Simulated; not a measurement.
# SrO (Fm-3m): Lu in place of Sr, part 2 of 3

Aim: put Lu in place of Sr into a supercell of SrO (Fm-3m) with 32 atoms, relax the atoms and find what it costs and how the neighbours respond, in several charge states.

DFT PBE, scalar-relativistic, plane waves, PAW. Earlier steps stand in the parts before.

## (7) The output, continued: Lu_Sr, charge +0, atoms relaxed at the host's cell

The log, continued:

```text
  k-point 1 ↑: bands = ["-45.7094", "-24.9453", "-24.9413", "-24.9395", "-24.4706", "-24.4381", "-24.4381", "-24.4115", "-24.4086", "-24.4086", "-24.4085", "-24.4067", "-24.3866", "-24.3819", "-24.3819", "-24.3717", "-16.4817", "-16.4817", "-16.4817", "-8.5431", "-8.5013", "-8.5013", "-8.4201", "-8.3018", "-8.2146", "-8.1769", "-8.1080", "-8.0551", "-8.0551", "-8.0428", "-8.0428", "-7.7940", "-7.7017", "-7.6599", "-7.5435", "-7.1730", "-7.1730", "-7.0134", "-7.0134", "-6.9781", "-6.7706", "-6.7706", "-6.7610", "-6.7489", "-6.7412", "-6.6057", "-6.6057", "-6.5830", "-6.5709", "-6.5709", "-6.5494", "-6.5494", "-6.4419", "-6.4247", "-6.3931", "-6.3920", "-6.3920", "-6.3911", "-6.3736", "-6.3653", "-6.3653", "-6.3145", "-6.3145", "-6.2849", "-6.2635", "-6.2071", "-6.0696", "-5.9188", "-5.9188", "-5.8996", "-5.7483", "-5.6720", "-5.6180", "-5.5755", "-5.4786", "-5.4786", "-5.4375", "-5.4375", "-5.3702", "-5.1743", "5.3774", "5.5151", "5.5274", "5.5274", "5.5686", "5.5686", "5.5764", "5.6029", "5.8266", "5.9117", "5.9117", "6.1124", "6.1203", "6.2396", "6.2396", "6.3982", "6.4176", "6.4367", "6.4367", "6.5481", "6.5894", "6.7019", "6.7478", "6.7717", "6.7717", "6.8889", "6.8889", "6.9294", "6.9360", "6.9360", "6.9879", "7.0324", "7.0496", "7.0544", "7.0544", "7.0733", "7.1540", "7.1721", "7.1861", "7.2195", "7.2195", "7.2471", "7.3002", "7.3002", "7.3892", "7.4322", "7.4322", "7.4916", "7.4916", "7.5837", "7.5864", "7.5972", "7.5972", "7.7549", "7.7549", "11.2971", "11.7791", "11.7791", "12.0397", "12.5700", "12.5700", "12.8173", "12.8814", "13.2054", "13.4282", "13.5317", "13.5900", "13.7262", "13.7262", "13.7386", "13.8555", "13.8757", "13.8757", "13.9635", "13.9635", "14.0781", "14.0854", "14.0896", "14.0896", "14.2751", "14.4839", "14.4839", "14.6073", "14.8571", "14.9280", "14.9280", "14.9345", "15.4393", "15.4785"]
  k-point 0 ↓: bands = ["-45.7030", "-24.9303", "-24.9303", "-24.9303", "-24.4437", "-24.4387", "-24.4387", "-24.4387", "-24.3841", "-24.3841", "-24.3841", "-24.3816", "-24.3816", "-24.3815", "-24.3815", "-24.3815", "-16.4715", "-16.4715", "-16.4715", "-8.3598", "-8.2494", "-8.2494", "-8.2494", "-8.2293", "-8.2293", "-8.2080", "-8.2080", "-8.2080", "-8.0867", "-8.0867", "-8.0867", "-8.0785", "-7.9883", "-7.9883", "-7.9883", "-7.0609", "-6.9497", "-6.9497", "-6.8322", "-6.8322", "-6.8322", "-6.7250", "-6.7250", "-6.7250", "-6.5771", "-6.5771", "-6.5771", "-6.5560", "-6.5560", "-6.5560", "-6.5479", "-6.5479", "-6.4346", "-6.3977", "-6.3977", "-6.3977", "-6.2961", "-6.2961", "-6.2961", "-6.2826", "-6.2826", "-6.2826", "-6.2723", "-6.2723", "-5.9340", "-5.9340", "-5.8519", "-5.8519", "-5.8519", "-5.8125", "-5.7452", "-5.7452", "-5.7452", "-5.6989", "-5.6989", "-5.6989", "-5.5261", "-5.5086", "-5.5086", "-5.5086", "5.5134", "5.5134", "5.5134", "5.5774", "5.5774", "5.5774", "5.6057", "5.6247", "6.2729", "6.2729", "6.2729", "6.3560", "6.3560", "6.3560", "6.4423", "6.4423", "6.5925", "6.6025", "6.6025", "6.6025", "6.6489", "6.6489", "6.6619", "6.6619", "6.6619", "6.8367", "6.8367", "6.8367", "7.0527", "7.0527", "7.0527", "7.1197", "7.1197", "7.1197", "7.1263", "7.1263", "7.1322", "7.1322", "7.1322", "7.1342", "7.1342", "7.1342", "7.1620", "7.2066", "7.2323", "7.2323", "7.2323", "7.2769", "7.2769", "7.2769", "7.2887", "7.2887", "7.2887", "7.2945", "7.2945", "12.5188", "12.5188", "12.5188", "12.6774", "12.6774", "12.6774", "12.7131", "12.7531", "12.7531", "12.8131", "12.8131", "12.8131", "13.4751", "13.4751", "13.4751", "13.6978", "13.7321", "13.7502", "13.7502", "13.7502", "14.8066", "14.8066", "14.8066", "14.8329", "14.8329", "14.8329", "14.9519", "14.9519", "14.9519", "14.9853", "14.9853", "15.1041", "15.1041", "15.2654"]
  k-point 1 ↓: bands = ["-45.7030", "-24.9336", "-24.9295", "-24.9277", "-24.4627", "-24.4303", "-24.4303", "-24.4037", "-24.4008", "-24.4008", "-24.4008", "-24.3989", "-24.3789", "-24.3742", "-24.3742", "-24.3640", "-16.4715", "-16.4715", "-16.4715", "-8.5392", "-8.4961", "-8.4961", "-8.4164", "-8.3001", "-8.2112", "-8.1740", "-8.1054", "-8.0516", "-8.0516", "-8.0394", "-8.0394", "-7.7922", "-7.7031", "-7.6588", "-7.5435", "-7.1562", "-7.1562", "-6.9978", "-6.9978", "-6.9624", "-6.7574", "-6.7574", "-6.7476", "-6.7351", "-6.7300", "-6.5920", "-6.5920", "-6.5743", "-6.5587", "-6.5587", "-6.5377", "-6.5377", "-6.4303", "-6.4145", "-6.3824", "-6.3812", "-6.3812", "-6.3785", "-6.3631", "-6.3547", "-6.3547", "-6.3036", "-6.3036", "-6.2742", "-6.2531", "-6.2006", "-6.0627", "-5.9131", "-5.9131", "-5.8933", "-5.7430", "-5.6672", "-5.6142", "-5.5717", "-5.4753", "-5.4753", "-5.4343", "-5.4343", "-5.3671", "-5.1719", "5.3878", "5.5164", "5.5286", "5.5286", "5.5706", "5.5706", "5.5783", "5.6058", "5.8377", "5.9222", "5.9222", "6.1182", "6.1297", "6.2450", "6.2450", "6.3997", "6.4216", "6.4416", "6.4416", "6.5518", "6.5921", "6.7037", "6.7460", "6.7723", "6.7723", "6.8897", "6.8897", "6.9313", "6.9368", "6.9368", "6.9875", "7.0349", "7.0509", "7.0551", "7.0551", "7.0717", "7.1539", "7.1696", "7.1875", "7.2181", "7.2181", "7.2460", "7.3036", "7.3036", "7.3924", "7.4323", "7.4323", "7.4917", "7.4917", "7.5836", "7.5865", "7.5939", "7.5939", "7.7519", "7.7519", "11.3617", "11.8411", "11.8411", "12.1022", "12.6319", "12.6319", "12.8757", "12.9228", "13.2545", "13.4859", "13.5934", "13.6553", "13.7874", "13.7874", "13.7882", "13.9172", "13.9345", "13.9345", "14.0091", "14.0091", "14.1258", "14.1342", "14.1360", "14.1360", "14.3191", "14.5172", "14.5172", "14.6408", "14.9134", "14.9871", "14.9871", "14.9882", "15.4602", "15.5013"]
--- Relaxed structure (5 steps of the walk, 5 accepted, 0 SCFs on fresh bases) ---
  F+E_penalty+E_count = -77021.96550496 eV   max|allowed force component| = 9.706e-3 eV/Å
  atoms:
    - { symbol: Lu, position: [0.25, -2.9218692583404793e-19, 0.25] }
    - { symbol: Sr, position: [0.4988186662965139, 0.0, 0.0011813337034861093] }
    - { symbol: Sr, position: [0.75, -2.921869258340507e-19, 0.75] }
    - { symbol: Sr, position: [0.0011813337034861171, 0.2488186662965139, 0.25] }
    - { symbol: Sr, position: [0.25, 0.2488186662965139, 0.0011813337034861167] }
    - { symbol: Sr, position: [0.0011813337034861093, 0.0, 0.4988186662965139] }
    - { symbol: Sr, position: [0.7500000000000002, 0.5000000000000001, 0.25000000000000006] }
    - { symbol: Sr, position: [0.49881866629651395, 0.24881866629651392, 0.7476373325930279] }
    - { symbol: Sr, position: [0.7476373325930279, 0.24881866629651384, 0.49881866629651395] }
    - { symbol: Sr, position: [0.0011813337034861093, 0.5023626674069722, 0.0011813337034861093] }
    - { symbol: Sr, position: [0.49881866629651395, 0.7511813337034863, 0.25] }
    - { symbol: Sr, position: [0.25000000000000006, 0.5, 0.75] }
    - { symbol: Sr, position: [0.7523626674069722, 0.751181333703486, 0.0011813337034861174] }
    - { symbol: Sr, position: [0.4988186662965139, 0.4976373325930278, 0.4988186662965139] }
    - { symbol: Sr, position: [0.0011813337034861171, 0.751181333703486, 0.7523626674069722] }
    - { symbol: Sr, position: [0.24999999999999994, 0.7511813337034863, 0.49881866629651395] }
    - { symbol: O, position: [0.25, 0.22730336475941176, 0.47730336475941176] }
    - { symbol: O, position: [0.4773033647594118, 0.22730336475941182, 0.25] }
    - { symbol: O, position: [0.75, 0.24999999999999994, 0.0] }
    - { symbol: O, position: [-3.339279152389145e-19, 0.5, 0.5] }
    - { symbol: O, position: [0.25000000000000006, 0.5, 0.25] }
    - { symbol: O, position: [1.0, 0.24999999999999994, 0.75] }
    - { symbol: O, position: [0.7500000000000001, 0.7500000000000001, 0.5] }
    - { symbol: O, position: [0.5, 0.5, -1.2522296821459342e-19] }
    - { symbol: O, position: [0.7500000000000002, 0.5, 0.7500000000000001] }
    - { symbol: O, position: [0.022696635240588237, 0.7726966352405883, 0.24999999999999994] }
    - { symbol: O, position: [0.47730336475941176, -2.9218692583405034e-19, 0.47730336475941176] }
    - { symbol: O, position: [0.24999999999999994, 0.7726966352405883, 0.022696635240588237] }
    - { symbol: O, position: [0.75, 0.0, 0.24999999999999994] }
    - { symbol: O, position: [0.5, 0.7500000000000002, 0.7500000000000001] }
    - { symbol: O, position: [0.022696635240588233, -2.9218692583404995e-19, 0.022696635240588233] }
    - { symbol: O, position: [0.24999999999999994, 0.0, 0.75] }
--- Löwdin populations: 32 sites ---
  site symbol       q [e]    m [muB]
     0     Lu     24.2875     0.0425
     1     Sr      8.3368     0.0028
     2     Sr      8.3506     0.0023
     3     Sr      8.3368     0.0028
     4     Sr      8.3368     0.0028
     5     Sr      8.3368     0.0028
     6     Sr      8.3506     0.0023
     7     Sr      8.3368     0.0028
     8     Sr      8.3368     0.0028
     9     Sr      8.3368     0.0028
    10     Sr      8.3368     0.0028
    11     Sr      8.3506     0.0023
    12     Sr      8.3368     0.0028
    13     Sr      8.3368     0.0028
    14     Sr      8.3368     0.0028
    15     Sr      8.3368     0.0028
    16      O      7.1629    -0.0031
    17      O      7.1629    -0.0031
    18      O      7.3303    -0.0043
    19      O      7.3303    -0.0043
    20      O      7.3316    -0.0034
    21      O      7.3303    -0.0043
    22      O      7.3303    -0.0043
    23      O      7.3303    -0.0043
    24      O      7.3316    -0.0034
    25      O      7.1629    -0.0031
    26      O      7.1629    -0.0031
    27      O      7.1629    -0.0031
    28      O      7.3316    -0.0034
    29      O      7.3303    -0.0043
    30      O      7.1629    -0.0031
    31      O      7.3316    -0.0034
  spilling = 0.019683 (of n_electrons = 271.000000)
```

Wall time 40 s (8 threads of Arm Neoverse V2, shared host); peak memory 2 GiB.

The steps of the relaxation:

```tsv
step	energy from step 1 (eV/cell)	largest force component (eV/Å)
1	0.0000	1.3299
2	-0.9474	0.2575
3	-1.0418	0.1778
4	-1.0545	0.0098
5	-1.0545	0.0097
```

Step 1 is the start. Step 5 solves the same geometry again.

The largest move, 0.24 Å, is shared by several atoms, O27 among them.

It ends with free energy -77021.966 eV, no gap on the mesh, cell moment 0.50 μB.

Density in a lattice plane of the grid's cell (edges 9.00 and 9.00 Å, at 0.000 of the third edge), which holds Lu and Sr and O.

Values in e/Å³, 12 rows by 12 columns:
```
 0.52  0.15  0.05  0.07  0.13  1.05  1.52  0.20  0.05  0.06  0.10  0.24
 0.05  0.04  0.17  1.04  0.59  0.13  0.06  0.05  0.21  1.61  1.05  0.10
 0.03  0.07  1.04  7.29  0.94  0.07  0.03  0.07  1.59  1.34  1.61  0.06
 0.06  0.12  0.59  0.94  0.15  0.04  0.05  0.10  1.04  1.59  0.21  0.05
 1.57  1.05  0.13  0.07  0.05  0.15  0.50  0.24  0.10  0.07  0.05  0.20
 1.27  1.65  0.07  0.03  0.09  1.69  6.00  0.50  0.05  0.03  0.06  1.52
 1.70  0.24  0.06  0.07  0.20  1.74  1.69  0.15  0.04  0.07  0.13  1.05
 0.06  0.06  0.20  2.61  1.30  0.20  0.09  0.05  0.15  0.94  0.59  0.13
 0.03  0.07  3.14 43.40  2.61  0.07  0.03  0.07  0.94  7.29  1.04  0.07
 0.10  0.21  1.43  3.14  0.20  0.06  0.07  0.13  0.59  1.04  0.17  0.05
 1.68  1.70  0.21  0.07  0.06  0.24  1.65  1.05  0.12  0.07  0.04  0.15
 6.40  1.68  0.10  0.03  0.06  1.70  1.27  1.57  0.06  0.03  0.05  0.52
```
Columns run along the first of these edges and rows up along the second, over one cell in 12 and 12 even steps from the bottom left corner. Atoms in the plane (fractional): Lu at (0.25, 0.25), Sr at (0.50, 0.00), Sr at (0.75, 0.75), Sr at (0.00, 0.50), O at (0.48, 0.48), O at (0.75, 0.25), O at (0.02, 0.02), O at (0.25, 0.75).

ELF in the same plane.

Ten even steps from '0' (0.00) to '9' (0.87):
```
997300000698797100000379
752001331279851000121036
200026886111100016998301
000379899610000189789600
002697389620000595059500
001599897300000698797100
111168862000210289961000
997213310025762012100006
789600000379997300000179
059500002796698410000596
797100003896796200000598
961000001599962001331279
100002563135410026886112
000038998201000279889510
000189998100001698379610
010289993000001699897300
453136520000121168862001
998510000016997213310026
769830000179789600000269
579730000595059500001489
```
Columns run along the first of these edges and rows up along the second, over one cell in 24 and 20 even steps from the bottom left corner. Atoms in the plane (fractional): Lu at (0.25, 0.25), Sr at (0.50, 0.00), Sr at (0.75, 0.75), Sr at (0.00, 0.50), O at (0.48, 0.48), O at (0.75, 0.25), O at (0.02, 0.02), O at (0.25, 0.75).

Both are smooth fields of the valence electrons: close to the nuclei they are not physical.

Maxima of ELF outside the ion cores: 0.83 in the shell around O, 0.6 Å from O.

## (8) Charge +1, atoms relaxed

input.yaml reads:

```yaml
crystal:
  lattice:
    - [5.1949040401, -5.1949040401, 5.1949040401]
    - [-5.1949040401, 5.1949040401, 5.1949040401]
    - [-5.1949040401, -5.1949040401, -5.1949040401]
  atoms:
    - { symbol: Lu, position: [0.25, 0.0, 0.25] }
    - { symbol: Sr, position: [0.4988186663, 0.0, 0.0011813337] }
    - { symbol: Sr, position: [0.75, 0.0, 0.75] }
    - { symbol: Sr, position: [0.0011813337, 0.2488186663, 0.25] }
    - { symbol: Sr, position: [0.25, 0.2488186663, 0.0011813337] }
    - { symbol: Sr, position: [0.0011813337, 0.0, 0.4988186663] }
    - { symbol: Sr, position: [0.75, 0.5, 0.25] }
    - { symbol: Sr, position: [0.4988186663, 0.2488186663, 0.7476373326] }
    - { symbol: Sr, position: [0.7476373326, 0.2488186663, 0.4988186663] }
    - { symbol: Sr, position: [0.0011813337, 0.5023626674, 0.0011813337] }
    - { symbol: Sr, position: [0.4988186663, 0.7511813337, 0.25] }
    - { symbol: Sr, position: [0.25, 0.5, 0.75] }
    - { symbol: Sr, position: [0.7523626674, 0.7511813337, 0.0011813337] }
    - { symbol: Sr, position: [0.4988186663, 0.4976373326, 0.4988186663] }
    - { symbol: Sr, position: [0.0011813337, 0.7511813337, 0.7523626674] }
    - { symbol: Sr, position: [0.25, 0.7511813337, 0.4988186663] }
    - { symbol: O, position: [0.25, 0.2273033648, 0.4773033648] }
    - { symbol: O, position: [0.4773033648, 0.2273033648, 0.25] }
    - { symbol: O, position: [0.75, 0.25, 0.0] }
    - { symbol: O, position: [0.0, 0.5, 0.5] }
    - { symbol: O, position: [0.25, 0.5, 0.25] }
    - { symbol: O, position: [1.0, 0.25, 0.75] }
    - { symbol: O, position: [0.75, 0.75, 0.5] }
    - { symbol: O, position: [0.5, 0.5, 0.0] }
    - { symbol: O, position: [0.75, 0.5, 0.75] }
    - { symbol: O, position: [0.0226966352, 0.7726966352, 0.25] }
    - { symbol: O, position: [0.4773033648, 0.0, 0.4773033648] }
    - { symbol: O, position: [0.25, 0.7726966352, 0.0226966352] }
    - { symbol: O, position: [0.75, 0.0, 0.25] }
    - { symbol: O, position: [0.5, 0.75, 0.75] }
    - { symbol: O, position: [0.0226966352, 0.0, 0.0226966352] }
    - { symbol: O, position: [0.25, 0.0, 0.75] }
  host:
    lattice:
      - [0.0, 2.5974520201, 2.5974520201]
      - [2.5974520201, 0.0, 2.5974520201]
      - [2.5974520201, 2.5974520201, 0.0]
    atoms:
      - { symbol: Sr, position: [0.5, 0.5, 0.5] }
      - { symbol: O, position: [0.0, 0.0, 0.0] }
total_charge: 1
basis:
  ecutwfc: 420
  xc_grid: 2
kpoints:
  mp_grid: { grid: [2, 2, 2], shift: [0.5, 0.5, 0.5] }
hamiltonian:
  xc: pbe
scf:
  occupations: { method: gaussian, width: 0.02 }
output:
  forces: true
  stress: false
  eigenvalues: true
  charged_corrections:
    defect_position: [0.25, 0.0, 0.25]
    epsilon: [[20.988, 0.0, 0.0], [0.0, 20.988, 0.0], [0.0, 0.0, 20.988]]
  write_density: true
  write_potential: true
  elf: true
  volumetric_format: npy
relax:
  adjacent_minimum: "off"
  f_tol: 0.03
  max_steps: 40
```

Command:

```bash
$ dft run input.yaml --threads 8 --pin off --max-ram 14336MiB --backend cpu --events-out ev --progress --plain --runs-dir out
```

What it wrote, cut to the lines that bear on the results:

```text
Warning: RAYON_NUM_THREADS=8 ignored (pool sized by the plan → 8); use --threads N
[...]
Pseudopotentials: kind: paw
Pseudopotential: Lu, paw, valence charge 25, recommended cutoff 420 eV (normal), Lu.paw
Pseudopotential: Sr, paw, valence charge 10, recommended cutoff 420 eV (normal), Sr.paw
Pseudopotential: O, paw, valence charge 6, recommended cutoff 420 eV (normal), O.paw
Functional definition: PBE
[...]
Crystal: 32 atoms, lattice volume = 560.780 Å³
[...]
Fermi energy:    9.606076 eV
[...]
--- Forces (eV/Å), atoms counted from 1 ---
  atom   1  Lu    -0.00000000     0.00000000    -0.00000000
  atom   2  Sr    -0.01415195     0.00000000    -0.01415195
  atom   3  Sr    -0.00000000    -0.00000000     0.00000000
  atom   4  Sr     0.01415195    -0.01415195    -0.00000000
  atom   5  Sr     0.00000000    -0.01415195    -0.01415195
  atom   6  Sr     0.01415195    -0.00000000     0.01415195
  atom   7  Sr    -0.00000000     0.00000000    -0.00000000
  atom   8  Sr     0.01415195     0.01415195     0.00000000
[...]
```

(Continued in part 3 of 3.)
